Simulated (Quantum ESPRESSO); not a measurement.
## GaHO2: zone-centre phonons under several settings

```
Ga O H
1.0
     2.96465    0.00000    0.00000
     0.00000    4.33356    0.00000
     0.00000    0.00000    4.90007
Ga O H
2 4 2
Direct
  0.00000 0.77525 0.00125
  0.50000 0.22475 0.50125
  0.50000 0.00880 0.85026
  0.00000 0.99120 0.35026
  0.50000 0.49504 0.14305
  0.00000 0.50496 0.64305
  0.00000 0.69493 0.51875
  0.50000 0.30507 0.01875
```

The cell comes from a database or a generator and needn't be the stable form of this composition.

All runs used Quantum ESPRESSO 7.5; k mesh 4 × 2 × 2, shifted; no spin polarisation; cutoff 1143 eV; occupations smeared at first, fixed for the response.

```csv
level,potentials,geometry,volume (Å³/atom),pressure (GPa),lowest optical mode without the field (cm⁻¹),highest optical mode without the field (cm⁻¹),sum of the Born charges (e)
LDA,PseudoDojo 0.4.1 SR LDA standard,relaxed cell,7.52,0.0,156,1858,0.10
LDA,PseudoDojo 0.4.1 SR LDA standard,"given cell, atoms relaxed",7.87,-7.3,152,2257,0.11
PBE,PseudoDojo 0.4.1 SR PBE standard,relaxed cell,8.21,0.1,149,2674,0.11
vdW-DF-cx,PseudoDojo 0.4.1 SR PBE standard,"given cell, atoms relaxed",7.87,?,?,?,?
rev-vdW-DF2,PseudoDojo 0.4.1 SR PBE standard,relaxed cell,8.03,0.0,149,2553,0.11
PBE,PseudoDojo 0.4.1 SR PBE standard,"given cell, atoms relaxed",7.87,6.3,151,2423,0.10
PBEsol,PseudoDojo 0.4.1 SR PBEsol standard,relaxed cell,7.82,0.0,152,2195,0.11
PBEsol,PseudoDojo 0.4.1 SR PBEsol standard,"given cell, atoms relaxed",7.87,-0.9,151,2269,0.11
PBE+D2,PseudoDojo 0.4.1 SR PBE standard,relaxed cell,7.94,0.0,156,2393,0.10
```

Problem. What stands in the row left open?

Solution. Pressure 0.9 GPa; lowest optical mode without the field 149 cm⁻¹; highest optical mode without the field 2389 cm⁻¹; sum of the Born charges 0.11 e.

Caveats: all runs use coarse meshes; the cell is more than 3 GPa from zero pressure, which shifts response properties (some runs); the potentials were made for another functional, which shifts forces and pressure (some runs); before the sum rule the acoustic modes lie tens of cm⁻¹ from zero, a sign that the density grid also shifts the optical modes (some runs).

For the row left open. Caveat: the k mesh is coarse (spacing up to 0.72 Å⁻¹), so the values aren't converged; the mesh is thin for the dielectric tensor, Born charges and intensities, which usually come out too large; the potentials were made for another functional, which shifts forces and pressure; the Born charges break their sum rule by 0.11 e, a sign of too thin a mesh.

Wall time of the runs: PBEsol phonon run (2 runs), 11 min each; PBE+D2 phonon run, 12 min; vdW-DF-cx phonon run, 16 min; PBE phonon run (2 runs), 12 to 22 min each; rev-vdW-DF2 phonon run, 18 min; LDA phonon run (2 runs), 18 min each. They ran on one thread of various Arm Neoverse processors. This isn't a like-for-like benchmark. The hosts were shared, so the times are rough.
